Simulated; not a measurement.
**YbAl3 under changes of volume**

One of the cells (19.767 Å³/atom); the others are scaled copies at fixed shape and fractional positions:

```
CELL_PARAMETERS angstrom
4.29210 0.00000 0.00000
0.00000 4.29210 0.00000
0.00000 0.00000 4.29210
ATOMIC_POSITIONS crystal
Yb 0.00000 0.00000 0.00000
Al 0.50000 0.00000 0.50000
Al 0.50000 0.50000 0.00000
Al 0.00000 0.50000 0.50000
```

The cell comes from a database or a generator and needn't be the stable form of this composition.

```yaml
Program: an electronic-structure code
Functional: LDA
Potentials_or_basis: built-in PAW
Cutoff: "420 eV (not typed: the program's choice for these potentials)"
k_mesh: 6 × 6 × 6
Occupations: fermi-dirac, width 0.05 eV
Spin: collinear spin, ferromagnetic start
Starting_moments: "[1.0, 0.0, 0.0, 0.0] μB"
```

```csv
volume (Å³/atom),energy over the lowest point (meV/atom),pressure (GPa)
18.581,0.00,-3.5
18.977,10.28,-4.8
19.372,23.57,-5.9
19.767,39.54,-7.0
20.163,?,?
20.558,78.27,-8.6
20.953,100.48,-9.3
```

**Question.** What does the run at 20.163 Å³/atom give?

**Answer.** Energy over the lowest point 57.87 meV/atom; pressure -7.9 GPa.

Worked out: A Birch-Murnaghan fit of order 3 (a polynomial in V^(-2/3)) to the other rows has no minimum within the range. It gives 57.89 meV/atom at 20.163 Å³/atom, against the run's 57.87, and -dE/dV = -7.9 GPa, against -7.9.

Energies are extrapolated to zero smearing.

Caveats: without U or exact exchange the f levels are misplaced, which can shift volumes; the PAW data sets come from PBE, with cores solved anew for the run's functional, which leaves a small shift of forces and pressure; the starting moments weren't kept.

Run times: 7 timed runs behind this (LDA single point; inputs of 4 atoms) took 4.2 to 7.6 s of wall time each (median 6.2 s), on one thread of Intel Xeon at 2.3 GHz. Launch command: `dft run input.yaml --threads 1 --pin off --max-ram 3584MiB --backend cpu --events-out ev --progress --plain --runs-dir out`. The hosts were shared, so the times are rough. The program was a development build.
